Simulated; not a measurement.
Crystal: Ti3InC.

```
CELL_PARAMETERS angstrom
4.23556 0.00000 0.00000
0.00000 4.23556 0.00000
0.00000 0.00000 4.23556
ATOMIC_POSITIONS crystal
In 0.00000 0.00000 0.00000
Ti 0.00000 0.50000 0.50000
Ti 0.50000 0.00000 0.50000
Ti 0.50000 0.50000 0.00000
C 0.50000 0.50000 0.50000
```

The cell comes from a database or a generator and needn't be the stable form of this composition.

* Program: an electronic-structure code
* Task: relaxation of cell and atoms
* Functional: LDA
* Potentials or basis: built-in PAW
* Cutoff: 420 eV (not typed: the program's choice for these potentials)
* k mesh: 6 × 6 × 6
* Occupations: fermi-dirac, width 0.05 eV
* Spin: no spin polarisation

At the start: volume 15.20 Å³/atom.

Q: How do energy, volume and symmetry change on relaxing?

A: It ends after 5 steps and the volume is 14.41 Å³/atom (-5.2 %); space group Pm-3m (No. 221, to 0.05 Å).

Step by step:
| step | energy change (eV) | largest force (eV/Å) | volume (Å³) |
| --- | --- | --- | --- |
| 1 | 0.0000 | 0.0000 | 75.99 |
| 2 | -0.0973 | 0.0000 | 70.82 |
| 3 | -0.1076 | 0.0000 | 72.15 |
| 4 | -0.1077 | 0.0000 | 72.04 |
| 5 | -0.1055 | 0.0000 | 72.04 |

Final structure:
```cif
data_structure
_symmetry_space_group_name_H-M 'P 1'
_symmetry_Int_Tables_number 1
_cell_length_a 4.1610
_cell_length_b 4.1610
_cell_length_c 4.1610
_cell_angle_alpha 90.000
_cell_angle_beta 90.000
_cell_angle_gamma 90.000
_cell_volume 72.04
loop_
_atom_site_label
_atom_site_type_symbol
_atom_site_fract_x
_atom_site_fract_y
_atom_site_fract_z
_atom_site_occupancy
In1 In 0.00000 0.00000 0.00000 1
Ti1 Ti 0.00000 0.50000 0.50000 1
Ti2 Ti 0.50000 0.00000 0.50000 1
Ti3 Ti 0.50000 0.50000 0.00000 1
C1 C 0.50000 0.50000 0.50000 1
```

Caveat: the plane-wave basis is chosen anew once the cell has moved, so the energies of steps on either side of that aren't comparable; the PAW data sets come from PBE, with cores solved anew for the run's functional, which leaves a small shift of forces and pressure.

The LDA cell relaxation behind this (5 atoms in its input) took 11 s (wall time) on 2 threads of Arm Neoverse V1, with a peak memory of 0.38 GiB. Command: `dft run input.yaml --threads 2 --pin off --max-ram 5632MiB --backend cpu --events-out ev --progress --plain --runs-dir out`. The host was shared with other jobs. The program was a development build.
